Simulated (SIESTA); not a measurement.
**LiHPd in SIESTA: convergence with Tolerance**

LiHPd:

```xyz
3
Lattice="2.7795 0.0000 0.0000 0.0000 2.7795 0.0000 0.0000 0.0000 3.9043" Properties=species:S:1:pos:R:3 pbc="T T T"
Pd   -0.0302    0.0379   -0.0125
Li    1.4089    1.4100    1.9410
H     1.4300    1.4299   -0.0108
```

The cell comes from a database or a generator and needn't be the stable form of this composition.

The cell isn't the ideal one: atoms moved at random, drawn with an rms of 0.05 Å.

```yaml
Program: SIESTA 5.4.2
Task: single point
Functional: RPBE
Potentials_or_basis: PseudoDojo 0.4 standard (PBE files)
Basis: DZP (energy shift 0.002 Ry; radii capped at 9.5 bohr)
Grid_cutoff: 800 Ry
Energy_shift: 0.002 Ry
k_mesh: 8 × 8 × 5
Occupations: fermi-dirac, width 0.05 eV
Spin: no spin polarisation
```

These are the settings of the first run; the series varies Tolerance, with any setting tied to it.

Hardware: 1 thread of Arm Neoverse V1, on a shared host.

```csv
Tolerance,"energy less the tightest run, at zero smearing (meV/atom)",pressure (GPa),largest force (eV/Å),SCF cycles,CPU time (s),peak memory (GiB)
0.1,1.11,5.51,0.156,3,46,0.35
0.01,0.05,5.60,0.164,4,52,0.36
0.001,0.00,5.64,0.166,7,69,0.36
0.0001,0.00,5.63,0.166,9,80,0.36
1e-05,0.00,5.63,0.166,10,86,0.36
1e-06,0.00,5.63,0.166,12,97,0.36
```

Against the tightest run, the energy stays within 1 meV/atom from 0.01 on; the pressure stays within 0.1 GPa from 0.01 on; the largest force stays within 0.005 eV/Å from 0.01 on. The tightest run that finished is the yardstick and may itself not be fully converged.

Caveat, for the tightest run too: semicore shells carry a single zeta, which can move pressures by several GPa and volumes by a few percent; the potentials were made for another functional, which shifts forces and pressure; the basis of atomic orbitals isn't converged, which shifts pressures, moduli and gaps.
